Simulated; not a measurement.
**In: the effect of functional**

Crystal: In.

```
In
1.0
     3.29041    0.00000    0.00000
    -1.64520    2.84957    0.00000
     0.00000    0.00000    5.43469
In
2
Direct
  0.66667 0.33333 0.75000
  0.33333 0.66667 0.25000
```

This isn't the form of In at room conditions, which is tetragonal.

The cell isn't the ideal one: volume scaled by 0.96.

Alike in all runs:

- Program: an electronic-structure code
- Task: single point
- Potentials or basis: all-electron LAPW, scalar-relativistic
- Basis error allowed: 0.001 eV/atom
- k mesh: 9 × 9 × 5
- Occupations: fermi-dirac, width 0.05 eV
- Spin: no spin polarisation

Question: One run gave: pressure 1.6 GPa. Which functional did it use?
A. r2SCAN
B. PBEsol
C. LDA

Answer: A.

```tsv
functional	cutoff	pressure (GPa)
LDA	174 eV (chosen from the basis error)	-1.4
PBEsol	174 eV (chosen from the basis error)	0.3
r2SCAN	173 eV (chosen from the basis error)	1.6
```

Runs at the PBE level aren't shown here.

Wall-clock times with 2 atoms in the input: LDA single point, 8.7 s; PBEsol single point, 14 s; r2SCAN single point, 17 s. They ran on one thread of Intel Xeon at 2.7 GHz. Each time covers all that its run computed. The hosts were shared, so the times are rough. The program was a development build.
